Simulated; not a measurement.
**NaCN: an axial (c/a) deformation path**

The task, for NaCN: look for other minima along an axial (c/a) path.

Program: an electronic-structure code. Level of theory: DFT LDA, scalar-relativistic, plane waves, PAW. These are calculated values, not measurements.

## (1) The system as given

Symmetry: Imm2, No. 44, orthorhombic system. The conventional cell has a = 3.686 Å, b = 5.610 Å, c = 4.830 Å, α = 90.00°, β = 90.00°, γ = 90.00°. Around Na (site symmetry mm2) lie 4 N at 2.54 to 2.88 Å and 4 C at 2.65 to 2.85 Å. Around C (site symmetry mm2) lie 1 N at 1.18 Å. N (site symmetry mm2) is surrounded by 1 C at 1.18 Å.

Structure file:

```cif
data_structure
_symmetry_space_group_name_H-M 'P 1'
_symmetry_Int_Tables_number 1
_cell_length_a 4.1348
_cell_length_b 4.1348
_cell_length_c 4.1348
_cell_angle_alpha 127.066
_cell_angle_beta 94.557
_cell_angle_gamma 108.531
_cell_volume 49.93
loop_
_atom_site_label
_atom_site_type_symbol
_atom_site_fract_x
_atom_site_fract_y
_atom_site_fract_z
_atom_site_occupancy
Na1 Na 0.01142 0.01142 0.00000 1
C1 C 0.61613 0.11613 0.50000 1
N1 N 0.37245 0.87245 0.50000 1
```

It goes back to an entry of the Materials Project, which need not be the stable form.

The cell is taken as given, not relaxed at this level.

## (2) Next: an axial (c/a) deformation path

At fixed volume and fractional coordinates, lengths along (0.000, 0.000, 1.000) are scaled against those across it; ρ is that ratio over its starting value.

## (3) Point ρ = 0.850

input.yaml reads:

```yaml
crystal:
  lattice:
    - [-1.9454109487, 2.9613702749, 2.1669005878]
    - [1.9454109487, -2.9613702749, 2.1669005878]
    - [1.9454109487, 2.9613702749, -2.1669005878]
  atoms:
    - { symbol: Na, position: [0.011418, 0.011418, 0.0] }
    - { symbol: C, position: [0.616131, 0.116131, 0.5] }
    - { symbol: "N", position: [0.372451, 0.872451, 0.5] }
basis:
  ecutwfc: 420
kpoints:
  mp_grid: { grid: [8, 8, 8] }
hamiltonian:
  xc: lda
scf:
  occupations: { method: gaussian, width: 0.05 }
output:
  forces: true
  stress: true
  eigenvalues: true
```

The run is started by

```bash
dft run input.yaml --threads 1 --pin off --max-ram 1228MiB --backend cpu --events-out ev --progress --plain --runs-dir out
```

Log:

```text
Warning: RAYON_NUM_THREADS=1 ignored (pool sized by the plan → 1); use --threads N
Engine: dft, aarch64-unknown-linux-gnu
Pseudopotentials: kind: paw
Pseudopotential: Na, paw, valence charge 9, recommended cutoff 420 eV (normal), Na.paw
Pseudopotential: C, paw, valence charge 4, recommended cutoff 420 eV (normal), C.paw
Pseudopotential: N, paw, valence charge 5, recommended cutoff 420 eV (normal), N.paw
Functional definition: SPW92
  exchange = slater_x
  correlation = pw_c
Crystal: 3 atoms, lattice volume = 49.935 Å³
Basis set: ecut = 420 eV, 981 PW (Γ)
Bands: 13, of which v1, the nominal top of the filled ones, is band 9 counted from 1 (8 counted from 0)
Symmetry: 4 space group operations
Space group: Imm2 (ITA 44), of the structure as read, at distance tolerance 3.7e-5 Å
k-points: 95 of 512 (time reversal used)
Non-local potential: Na, projectors of the file, l = 0: 3, l = 1: 2, l = 2: 1
Non-local potential: C, projectors of the file, l = 0: 2, l = 1: 2, l = 2: 1
Non-local potential: N, projectors of the file, l = 0: 2, l = 1: 2, l = 2: 1
PAW form: soft (Blöchl's): semilocal exchange-correlation on the pseudo side does not see the compensation charge
PAW frozen core: Na, regenerated for the run's functional, and the local potential with it (the file was generated under x = pbe(κ = 0.804, μ = 0.2195149727645171), c = pbe(β = 0.06672455060314922))
PAW frozen core: C, regenerated for the run's functional, and the local potential with it (the file was generated under x = pbe(κ = 0.804, μ = 0.2195149727645171), c = pbe(β = 0.06672455060314922))
PAW frozen core: N, regenerated for the run's functional, and the local potential with it (the file was generated under x = pbe(κ = 0.804, μ = 0.2195149727645171), c = pbe(β = 0.06672455060314922))
PAW one-centre angular grid: Na, 110 points (default); XC on 64 Gauss nodes
PAW one-centre angular grid: C, 110 points (default); XC on 64 Gauss nodes
PAW one-centre angular grid: N, 110 points (default); XC on 64 Gauss nodes
Initial density: superposition of atomic densities (neutral atoms: chi_scale 0, normalization atom), corrected by the library's trained network
Initial wavefunctions: pseudopotential atomic-orbital guess
Functional: x = slater, c = lda
SCF iter   1: F=—  HF=-2082.634198 eV  |F-HF|=—  |Δ(HF+E_count)|=         —  Δρ=9.73e-3  dr2=4.64e-2  ethr=1.77e-3  ⟨swp⟩=5.3  Hψ=6474  notcnv=0
preconditioner: auto → none  [insulator: Δε(μ)=5.253 eV  Ē_g=19.213 eV  σ=0.050 eV  W_gap=1.00  n_scr=14 (ndim 8)  ℏωp=21.0 eV  f_vac=0.108  D(μ)=0.00/eV (n_scr^D=0)  ε∞_Penn≈2.2]
SCF iter   2: F=—  HF=-2082.617162 eV  |F-HF|=—  |Δ(HF+E_count)|=   1.70e-2  Δρ=4.60e-3  dr2=8.59e-3  ethr=2.58e-4  ⟨swp⟩=2.1  Hψ=2806  notcnv=0
SCF iter   3: F=—  HF=-2082.614792 eV  |F-HF|=—  |Δ(HF+E_count)|=   2.37e-3  Δρ=2.08e-3  dr2=1.94e-3  ethr=4.77e-5  ⟨swp⟩=2.0  Hψ=2033  notcnv=0
SCF iter   4: F=—  HF=-2082.614193 eV  |F-HF|=—  |Δ(HF+E_count)|=   5.99e-4  Δρ=7.46e-4  dr2=2.20e-4  ethr=1.08e-5  ⟨swp⟩=2.1  Hψ=1498  notcnv=0
SCF iter   5: F=—  HF=-2082.614070 eV  |F-HF|=—  |Δ(HF+E_count)|=   1.23e-4  Δρ=2.25e-4  dr2=1.57e-5  ethr=1.22e-6  ⟨swp⟩=2.0  Hψ=1548  notcnv=0
SCF iter   6: F=—  HF=-2082.614060 eV  |F-HF|=—  |Δ(HF+E_count)|=   1.02e-5  Δρ=3.15e-5  dr2=2.17e-7  ethr=8.72e-8  ⟨swp⟩=2.4  Hψ=1889  notcnv=0
SCF iter   7: F=-2082.614059 eV  HF=-2082.614059 eV  |F-HF|=2.34e-9  |Δ(HF+E_count)|=   2.52e-7  Δρ=3.55e-6  dr2=2.83e-9  ethr=5.56e-10  ⟨swp⟩=5.4  Hψ=5455  notcnv=0
SCF 1 converged in 7 iterations: F = -2082.614059 eV  dr2 = 2.83e-9
SCF converged after 7 iterations
Free energy (F): -2082.614059 eV
Harris-Foulkes:  -2082.614059 eV  (|F-HF|=2.34e-9)
Internal energy: -2082.614059 eV  (E = F + TS)
E sigma→0 (E₀):  -2082.614059 eV
Fermi energy:    2.413367 eV
--- Per-component energies (eV) ---
  E_band       = -277.315069
  E_kinetic    = 341.923653
  E_local      = -1822.223000  (includes V_loc(G=0)·N_el)
  E_nonlocal   = 199.191750
  E_hartree    = 627.857176
  E_xc         = -142.941630
  E_vxc        = -181.750422  (∫ρ·V_xc dr)
  E_paw        = -456.465078  (= ΣΔE_a)
  E_vpaw       = -70.172168  (= ΣTr[D̂ρ^β])
  E_aug_tail   = 0.000058  (compensation charges beyond the density's cutoff)
  E_ewald      = -830.240756
  E_core_change = 0.283767  (= ΣΔE_core)
  E_smearing   = -0.000000  (= −TS)
  E_closure    = -0.000000  (closes the sum)
  Σ components = -2082.614059   (vs F -2082.614059, Δ=0.00e0)
--- Forces (eV/Å), atoms counted from 1 ---
  atom   1  Na    -0.00000000     0.00000000     0.09475285
  atom   2  C     -0.00000000     0.00000000    17.31117228
  atom   3  N      0.00000000    -0.00000000   -17.40582908
  max |Σ_I F_I| component: 9.60e-5 eV/Å
--- Stress (GPa, compression-positive) ---
       -4.711882       0.000000      -0.000000
        0.000000      -3.136658      -0.000000
       -0.000000      -0.000000      61.292425
  P = ⅓ Tr σ = 17.8146 GPa (178.146 kbar)
--- Band table (eV; the first three rows and the last of 95) ---
  k-point 0: bands = ["-48.6332", "-21.1633", "-21.1546", "-21.0889", "-16.6223", "-3.1312", "-2.4655", "-2.4338", "-1.9243", "6.5534", "7.2335", "7.5768", "12.4459"]
  k-point 1: bands = ["-48.6331", "-21.1643", "-21.1545", "-21.0925", "-16.6082", "-3.1736", "-2.6714", "-2.4680", "-1.6903", "6.6427", "7.1229", "7.7044", "11.3601"]
  k-point 2: bands = ["-48.6328", "-21.1669", "-21.1544", "-21.1010", "-16.5742", "-3.3015", "-2.9196", "-2.5277", "-1.3772", "6.7424", "6.9432", "8.1678", "10.1997"]
  k-point 94: bands = ["-48.6326", "-21.1764", "-21.1613", "-21.0934", "-16.5368", "-3.3742", "-3.2999", "-2.7233", "-1.0537", "7.6533", "8.1263", "8.1990", "9.6754"]
```

Wall time 6 s (1 thread of an Arm CPU, shared host); peak memory 0.34 GiB.

## (4) ρ = 1.200

Edit input.yaml of step 3 so:

```diff
@@ -2,5 +2,5 @@
   lattice:
-    - [-1.9454109487, 2.9613702749, 2.1669005878]
-    - [1.9454109487, -2.9613702749, 2.1669005878]
-    - [1.9454109487, 2.9613702749, -2.1669005878]
+    - [-1.734165661, 2.6398055606, 2.7269710931]
+    - [1.734165661, -2.6398055606, 2.7269710931]
+    - [1.734165661, 2.6398055606, -2.7269710931]
   atoms:
```

The run is started by

```bash
dft run input.yaml --threads 1 --pin off --max-ram 1228MiB --backend cpu --events-out ev --progress --plain --runs-dir out
```

Log:

```text
Warning: RAYON_NUM_THREADS=1 ignored (pool sized by the plan → 1); use --threads N
Engine: dft, aarch64-unknown-linux-gnu
Pseudopotentials: kind: paw
Pseudopotential: Na, paw, valence charge 9, recommended cutoff 420 eV (normal), Na.paw
Pseudopotential: C, paw, valence charge 4, recommended cutoff 420 eV (normal), C.paw
Pseudopotential: N, paw, valence charge 5, recommended cutoff 420 eV (normal), N.paw
Functional definition: SPW92
  exchange = slater_x
  correlation = pw_c
Crystal: 3 atoms, lattice volume = 49.935 Å³
Basis set: ecut = 420 eV, 965 PW (Γ)
Bands: 13, of which v1, the nominal top of the filled ones, is band 9 counted from 1 (8 counted from 0)
Symmetry: 4 space group operations
Space group: Imm2 (ITA 44), of the structure as read, at distance tolerance 3.7e-5 Å
k-points: 95 of 512 (time reversal used)
Non-local potential: Na, projectors of the file, l = 0: 3, l = 1: 2, l = 2: 1
Non-local potential: C, projectors of the file, l = 0: 2, l = 1: 2, l = 2: 1
Non-local potential: N, projectors of the file, l = 0: 2, l = 1: 2, l = 2: 1
PAW form: soft (Blöchl's): semilocal exchange-correlation on the pseudo side does not see the compensation charge
PAW frozen core: Na, regenerated for the run's functional, and the local potential with it (the file was generated under x = pbe(κ = 0.804, μ = 0.2195149727645171), c = pbe(β = 0.06672455060314922))
PAW frozen core: C, regenerated for the run's functional, and the local potential with it (the file was generated under x = pbe(κ = 0.804, μ = 0.2195149727645171), c = pbe(β = 0.06672455060314922))
PAW frozen core: N, regenerated for the run's functional, and the local potential with it (the file was generated under x = pbe(κ = 0.804, μ = 0.2195149727645171), c = pbe(β = 0.06672455060314922))
PAW one-centre angular grid: Na, 110 points (default); XC on 64 Gauss nodes
PAW one-centre angular grid: C, 110 points (default); XC on 64 Gauss nodes
PAW one-centre angular grid: N, 110 points (default); XC on 64 Gauss nodes
Initial density: superposition of atomic densities (neutral atoms: chi_scale 0, normalization atom), corrected by the library's trained network
Initial wavefunctions: pseudopotential atomic-orbital guess
Functional: x = slater, c = lda
SCF iter   1: F=—  HF=-2082.534287 eV  |F-HF|=—  |Δ(HF+E_count)|=         —  Δρ=8.05e-3  dr2=2.54e-2  ethr=1.77e-3  ⟨swp⟩=5.4  Hψ=6018  notcnv=0
preconditioner: auto → none  [insulator: Δε(μ)=3.913 eV  Ē_g=17.733 eV  σ=0.050 eV  W_gap=1.00  n_scr=12 (ndim 8)  ℏωp=21.0 eV  f_vac=0.049  D(μ)=0.00/eV (n_scr^D=0)  ε∞_Penn≈2.4]
SCF iter   2: F=—  HF=-2082.524672 eV  |F-HF|=—  |Δ(HF+E_count)|=   9.62e-3  Δρ=3.04e-3  dr2=3.38e-3  ethr=1.41e-4  ⟨swp⟩=3.0  Hψ=3227  notcnv=0
SCF iter   3: F=—  HF=-2082.524956 eV  |F-HF|=—  |Δ(HF+E_count)|=   2.85e-4  Δρ=3.33e-3  dr2=7.17e-3  ethr=1.88e-5  ⟨swp⟩=2.0  Hψ=1913  notcnv=0
SCF iter   4: F=—  HF=-2082.523783 eV  |F-HF|=—  |Δ(HF+E_count)|=   1.17e-3  Δρ=7.82e-4  dr2=1.51e-4  ethr=1.88e-5  ⟨swp⟩=2.0  Hψ=1702  notcnv=0
SCF iter   5: F=—  HF=-2082.523736 eV  |F-HF|=—  |Δ(HF+E_count)|=   4.72e-5  Δρ=1.72e-4  dr2=4.98e-6  ethr=8.39e-7  ⟨swp⟩=2.0  Hψ=1430  notcnv=0
SCF iter   6: F=—  HF=-2082.523736 eV  |F-HF|=—  |Δ(HF+E_count)|=   1.71e-7  Δρ=2.32e-5  dr2=1.55e-7  ethr=2.77e-8  ⟨swp⟩=2.3  Hψ=1785  notcnv=0
SCF iter   7: F=-2082.523736 eV  HF=-2082.523736 eV  |F-HF|=7.80e-9  |Δ(HF+E_count)|=   2.61e-8  Δρ=5.33e-6  dr2=8.38e-9  ethr=5.56e-10  ⟨swp⟩=5.0  Hψ=5268  notcnv=0
SCF 1 converged in 7 iterations: F = -2082.523736 eV  dr2 = 8.38e-9
SCF converged after 7 iterations
Free energy (F): -2082.523736 eV
Harris-Foulkes:  -2082.523736 eV  (|F-HF|=7.80e-9)
Internal energy: -2082.523736 eV  (E = F + TS)
E sigma→0 (E₀):  -2082.523736 eV
Fermi energy:    1.697538 eV
--- Per-component energies (eV) ---
  E_band       = -267.623956
  E_kinetic    = 323.573032
  E_local      = -1714.620788  (includes V_loc(G=0)·N_el)
  E_nonlocal   = 192.426464
  E_hartree    = 586.932871
  E_xc         = -139.607308
  E_vxc        = -177.437946  (∫ρ·V_xc dr)
  E_paw        = -452.380276  (= ΣΔE_a)
  E_vpaw       = -65.428005  (= ΣTr[D̂ρ^β])
  E_aug_tail   = 0.000074  (compensation charges beyond the density's cutoff)
  E_ewald      = -879.131572
  E_core_change = 0.283767  (= ΣΔE_core)
  E_smearing   = -0.000000  (= −TS)
  E_closure    = 0.000000  (closes the sum)
  Σ components = -2082.523736   (vs F -2082.523736, Δ=0.00e0)
--- Forces (eV/Å), atoms counted from 1 ---
  atom   1  Na     0.00000000     0.00000000     0.06114575
  atom   2  C      0.00000000     0.00000000   -10.12171480
  atom   3  N      0.00000000     0.00000000    10.06055805
  max |Σ_I F_I| component: 1.10e-5 eV/Å
--- Stress (GPa, compression-positive) ---
       -0.868429       0.000000       0.000000
        0.000000      -1.681665       0.000000
        0.000000       0.000000     -49.589773
  P = ⅓ Tr σ = -17.3800 GPa (-173.800 kbar)
--- Band table (eV; the first three rows and the last of 95) ---
  k-point 0: bands = ["-48.5670", "-21.0786", "-21.0603", "-21.0576", "-14.2566", "-3.9652", "-2.0267", "-0.8975", "-0.2753", "3.6980", "5.5761", "7.8138", "12.4831"]
  k-point 1: bands = ["-48.5667", "-21.0795", "-21.0669", "-21.0575", "-14.2179", "-4.0033", "-2.0886", "-0.8548", "-0.3783", "3.8633", "5.3425", "8.0591", "11.3677"]
  k-point 2: bands = ["-48.5659", "-21.0856", "-21.0785", "-21.0572", "-14.1234", "-4.0879", "-2.1839", "-0.8689", "-0.5768", "4.0698", "5.1079", "8.6535", "10.4492"]
  k-point 94: bands = ["-48.5665", "-21.0890", "-21.0705", "-21.0634", "-14.0681", "-4.9238", "-2.1345", "-0.6744", "-0.6149", "6.0419", "6.2289", "7.2676", "10.0890"]
```

Run time: 6.7 s. Hardware: 1 thread of an Arm CPU, shared host; peak memory 0.34 GiB.

## (5) At ρ = 0.920

Edit input.yaml of step 4 so:

```diff
@@ -2,5 +2,5 @@
   lattice:
-    - [-1.734165661, 2.6398055606, 2.7269710931]
-    - [1.734165661, -2.6398055606, 2.7269710931]
-    - [1.734165661, 2.6398055606, -2.7269710931]
+    - [-1.894763697, 2.8842733171, 2.2842918406]
+    - [1.894763697, -2.8842733171, 2.2842918406]
+    - [1.894763697, 2.8842733171, -2.2842918406]
   atoms:
```

The run is started by

```bash
dft run input.yaml --threads 1 --pin off --max-ram 1228MiB --backend cpu --events-out ev --progress --plain --runs-dir out
```

Log:

```text
Warning: RAYON_NUM_THREADS=1 ignored (pool sized by the plan → 1); use --threads N
Engine: dft, aarch64-unknown-linux-gnu
Pseudopotentials: kind: paw
Pseudopotential: Na, paw, valence charge 9, recommended cutoff 420 eV (normal), Na.paw
Pseudopotential: C, paw, valence charge 4, recommended cutoff 420 eV (normal), C.paw
Pseudopotential: N, paw, valence charge 5, recommended cutoff 420 eV (normal), N.paw
Functional definition: SPW92
  exchange = slater_x
  correlation = pw_c
Crystal: 3 atoms, lattice volume = 49.935 Å³
Basis set: ecut = 420 eV, 965 PW (Γ)
Bands: 13, of which v1, the nominal top of the filled ones, is band 9 counted from 1 (8 counted from 0)
Symmetry: 4 space group operations
Space group: Imm2 (ITA 44), of the structure as read, at distance tolerance 3.7e-5 Å
k-points: 95 of 512 (time reversal used)
Non-local potential: Na, projectors of the file, l = 0: 3, l = 1: 2, l = 2: 1
Non-local potential: C, projectors of the file, l = 0: 2, l = 1: 2, l = 2: 1
Non-local potential: N, projectors of the file, l = 0: 2, l = 1: 2, l = 2: 1
PAW form: soft (Blöchl's): semilocal exchange-correlation on the pseudo side does not see the compensation charge
PAW frozen core: Na, regenerated for the run's functional, and the local potential with it (the file was generated under x = pbe(κ = 0.804, μ = 0.2195149727645171), c = pbe(β = 0.06672455060314922))
PAW frozen core: C, regenerated for the run's functional, and the local potential with it (the file was generated under x = pbe(κ = 0.804, μ = 0.2195149727645171), c = pbe(β = 0.06672455060314922))
PAW frozen core: N, regenerated for the run's functional, and the local potential with it (the file was generated under x = pbe(κ = 0.804, μ = 0.2195149727645171), c = pbe(β = 0.06672455060314922))
PAW one-centre angular grid: Na, 110 points (default); XC on 64 Gauss nodes
PAW one-centre angular grid: C, 110 points (default); XC on 64 Gauss nodes
PAW one-centre angular grid: N, 110 points (default); XC on 64 Gauss nodes
Initial density: superposition of atomic densities (neutral atoms: chi_scale 0, normalization atom), corrected by the library's trained network
Initial wavefunctions: pseudopotential atomic-orbital guess
Functional: x = slater, c = lda
SCF iter   1: F=—  HF=-2083.391759 eV  |F-HF|=—  |Δ(HF+E_count)|=         —  Δρ=9.31e-3  dr2=4.26e-2  ethr=1.77e-3  ⟨swp⟩=5.4  Hψ=6432  notcnv=0
preconditioner: auto → none  [insulator: Δε(μ)=5.144 eV  Ē_g=18.930 eV  σ=0.050 eV  W_gap=1.00  n_scr=14 (ndim 8)  ℏωp=21.0 eV  f_vac=0.090  D(μ)=0.00/eV (n_scr^D=0)  ε∞_Penn≈2.2]
SCF iter   2: F=—  HF=-2083.376478 eV  |F-HF|=—  |Δ(HF+E_count)|=   1.53e-2  Δρ=4.54e-3  dr2=8.82e-3  ethr=2.37e-4  ⟨swp⟩=2.1  Hψ=2805  notcnv=0
SCF iter   3: F=—  HF=-2083.374550 eV  |F-HF|=—  |Δ(HF+E_count)|=   1.93e-3  Δρ=2.41e-3  dr2=2.95e-3  ethr=4.90e-5  ⟨swp⟩=2.0  Hψ=2043  notcnv=0
SCF iter   4: F=—  HF=-2083.373855 eV  |F-HF|=—  |Δ(HF+E_count)|=   6.94e-4  Δρ=8.98e-4  dr2=3.81e-4  ethr=1.64e-5  ⟨swp⟩=1.5  Hψ=1449  notcnv=0
SCF iter   5: F=—  HF=-2083.373719 eV  |F-HF|=—  |Δ(HF+E_count)|=   1.37e-4  Δρ=2.85e-4  dr2=3.24e-5  ethr=2.11e-6  ⟨swp⟩=1.7  Hψ=1468  notcnv=0
SCF iter   6: F=—  HF=-2083.373705 eV  |F-HF|=—  |Δ(HF+E_count)|=   1.37e-5  Δρ=3.91e-5  dr2=4.20e-7  ethr=1.80e-7  ⟨swp⟩=2.4  Hψ=1681  notcnv=0
SCF iter   7: F=-2083.373705 eV  HF=-2083.373705 eV  |F-HF|=8.79e-9  |Δ(HF+E_count)|=   2.06e-7  Δρ=5.95e-6  dr2=9.76e-9  ethr=5.56e-10  ⟨swp⟩=5.9  Hψ=5833  notcnv=0
SCF 1 converged in 7 iterations: F = -2083.373705 eV  dr2 = 9.76e-9
SCF converged after 7 iterations
Free energy (F): -2083.373705 eV
Harris-Foulkes:  -2083.373705 eV  (|F-HF|=8.79e-9)
Internal energy: -2083.373705 eV  (E = F + TS)
E sigma→0 (E₀):  -2083.373705 eV
Fermi energy:    2.201610 eV
--- Per-component energies (eV) ---
  E_band       = -275.214425
  E_kinetic    = 337.176739
  E_local      = -1794.089795  (includes V_loc(G=0)·N_el)
  E_nonlocal   = 196.731411
  E_hartree    = 617.232303
  E_xc         = -142.157335
  E_vxc        = -180.745299  (∫ρ·V_xc dr)
  E_paw        = -455.244659  (= ΣΔE_a)
  E_vpaw       = -68.751888  (= ΣTr[D̂ρ^β])
  E_aug_tail   = 0.000085  (compensation charges beyond the density's cutoff)
  E_ewald      = -843.306221
  E_core_change = 0.283767  (= ΣΔE_core)
  E_smearing   = -0.000000  (= −TS)
  E_closure    = 0.000000  (closes the sum)
  Σ components = -2083.373705   (vs F -2083.373705, Δ=0.00e0)
--- Forces (eV/Å), atoms counted from 1 ---
  atom   1  Na     0.00000000     0.00000000     0.09363712
  atom   2  C      0.00000000     0.00000000     7.00693664
  atom   3  N      0.00000000     0.00000000    -7.10042736
  max |Σ_I F_I| component: 1.46e-4 eV/Å
--- Stress (GPa, compression-positive) ---
       -3.963985       0.000000       0.000000
        0.000000      -2.875167       0.000000
        0.000000       0.000000      24.991288
  P = ⅓ Tr σ = 6.0507 GPa (60.507 kbar)
--- Band table (eV; the first three rows and the last of 95) ---
  k-point 0: bands = ["-48.5802", "-21.1076", "-21.0957", "-21.0432", "-16.1691", "-3.3026", "-2.1013", "-2.0591", "-1.9790", "5.7566", "6.9864", "7.5203", "12.6691"]
  k-point 1: bands = ["-48.5801", "-21.1086", "-21.0957", "-21.0472", "-16.1517", "-3.3216", "-2.4872", "-2.0616", "-1.6419", "5.8838", "6.7720", "7.7198", "11.5220"]
  k-point 2: bands = ["-48.5797", "-21.1113", "-21.0955", "-21.0565", "-16.1097", "-3.3617", "-2.8555", "-2.1339", "-1.3387", "6.0017", "6.6182", "8.1767", "10.4432"]
  k-point 94: bands = ["-48.5796", "-21.1209", "-21.1041", "-21.0476", "-16.0657", "-3.7111", "-3.0929", "-2.2624", "-1.0433", "7.5027", "7.5819", "8.4743", "9.2079"]
```

Wall time 6.2 s (1 thread of an Arm CPU, shared host); peak memory 0.34 GiB.

[end of part 1 of 2]
